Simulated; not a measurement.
# ScP3H6O12 — ¹⁷O NMR of the central transition

Cell: a Materials Project structure (computed, not necessarily an observed phase).

Space group R3c:H (No. 161); a = 8.3158, c = 26.6385 Å, γ = 120.00°.

| site | Wyckoff | site symmetry | x | y | z |
| --- | --- | --- | --- | --- | --- |
| Sc | 6a | 3. | 0.0000 | 0.0000 | 0.0815 |
| H3 | 18b | 1 | 0.1303 | 0.4125 | 0.4912 |
| H9 | 18b | 1 | 0.2012 | 0.3767 | 0.3913 |
| P | 18b | 1 | 0.3361 | 0.3196 | 0.4979 |
| O21 | 18b | 1 | 0.4339 | 0.2720 | 0.4582 |
| O27 | 18b | 1 | 0.2299 | 0.1697 | 0.5360 |
| O33 | 18b | 1 | 0.2117 | 0.3858 | 0.4689 |
| O39 | 18b | 1 | 0.8168 | 0.1750 | 0.1931 |

One atom of each set is listed; the run and its k-mesh use a cell of 44 atoms with edges of 10.09, 10.09, 10.09 Å.

Level of theory: DFT, PBE, plane waves and PAW, scalar-relativistic, 420 eV cutoff, Γ-centred 3×3×3 k-points, Fermi–Dirac smearing 0.02 eV.

¹⁷O has I = 5/2 and Q = -25.58 mb (Pyykkö 2018); at 16.4 T its Larmor frequency is ν₀ = 94.7 MHz. Only the quadrupole interaction is simulated: positions count from each site's isotropic chemical shift, and J coupling is left out, as are shift anisotropy and dipolar coupling, which fast spinning averages.

(1) Simulate the second-order pattern (fast magic-angle spinning, Gaussian broadening 0.3 kHz) of site O39 (1 H at 0.98 Å, 1 P at 1.62 Å; also 1 H at 1.78 Å).

Results:

(1) The calculation gives C_Q = -8.04 MHz and η = 0.99, so ν_Q = 1.21 MHz and the centre of gravity lies at -57.4 ppm (-5.43 kHz).

(offset (kHz), height): (-12.59, 0), (-12.16, 1), (-11.73, 12), (-11.30, 15), (-10.87, 15), (-10.44, 16), (-10.01, 17), (-9.58, 18), (-9.15, 19), (-8.72, 20), (-8.29, 21), (-7.86, 23), (-7.43, 25), (-7.00, 31), (-6.57, 61), (-6.14, 85), (-5.71, 100), (-5.28, 66), (-4.85, 52), (-4.42, 45), (-4.00, 40), (-3.57, 36), (-3.14, 33), (-2.71, 31), (-2.28, 29), (-1.85, 27), (-1.42, 26), (-0.99, 25), (-0.56, 23), (-0.13, 17), (0.30, 1), (0.73, 0)

The largest force is 0.4 eV/Å, so the atoms aren't at the calculated equilibrium and relaxing them would move these values.

A run of the calculation behind this (44 atoms in its input) needed 1.9 min (wall time) on one thread of Arm Neoverse V1. The command was `dft run input.yaml --threads 1 --pin off --max-ram 2560MiB --backend cpu --events-out ev --progress --plain --runs-dir out`. The host was shared, and the program was a development build.
